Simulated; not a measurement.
# Ga2AsP: moving Ga off its site

Ga2AsP, R3m, a = 3.930 Å, c = 19.252 Å (as given, not relaxed at this level: 0.0 GPa, forces to 0.02 eV/Å). The structure is a Materials Project entry; whether it is the stable form wasn't checked. The program: r2SCAN, PAW, 500 eV, Γ-centred 12×12×12 mesh on 4 atoms, Gaussian smearing 0.05 eV; no spin polarisation.

```xyz
4
Lattice="1.9651 1.1346 6.4173 -1.9651 1.1346 6.4173 0.0000 -2.2691 6.4173" Properties=species:S:1:pos:R:3 pbc="T T T"
Ga    0.0000    0.0000   19.2047
Ga    0.0000    0.0000    9.6739
P     0.0000    0.0000   12.0328
As    0.0000    0.0000    2.4052
```

Atom 1 (Ga) moves by x along the unit vector (1.000, 0.000, 0.000), with its periodic images; all else is held. y is the free energy of the cell over the start, F the force along the path summed over the moved atoms. Symmetry makes y even in x.

| x (Å) | y (meV) | F (eV/Å) |
| --- | --- | --- |
| -0.450 | 966.5 | 4.54 |
| -0.270 | ? | ? |
| -0.090 | 36.5 | 0.81 |
| 0.000 | 0.0 | 0.00 |
| 0.180 | 147.2 | -1.65 |
| 0.360 | 605.9 | -3.49 |

Fit y = c2 x² + c4 x⁴ to the energies of the other rows, give the force constant, and predict energy and force of the missing row.

Least squares on the rows shown. y = 4500.8 x² + 1343.7 x⁴. The force constant is 2 c2 = 9.00 eV/Å² (for all images moving together, not for a lone atom). The force −dy/dx at the missing row is 2.54 eV/Å (computed 2.54). At x = -0.270 the fit asked for gives 335.2 meV. The run gave 335.3 meV, so the fit is 0.1 meV too low, a small miss on the scale of the series.

1 further run of this set didn't finish or converge.

Timing: 5 of the runs behind this (r2SCAN single point; inputs of 4 atoms) took 2.9 to 3.3 min of wall time each (median 3.2 min), on 2 threads of Arm Neoverse V2. Launch command: `dft run input.yaml --threads 2 --pin off --max-ram 5120MiB --backend cpu --events-out ev --progress --plain --runs-dir out`. The hosts were shared with other jobs. The program was a development build.
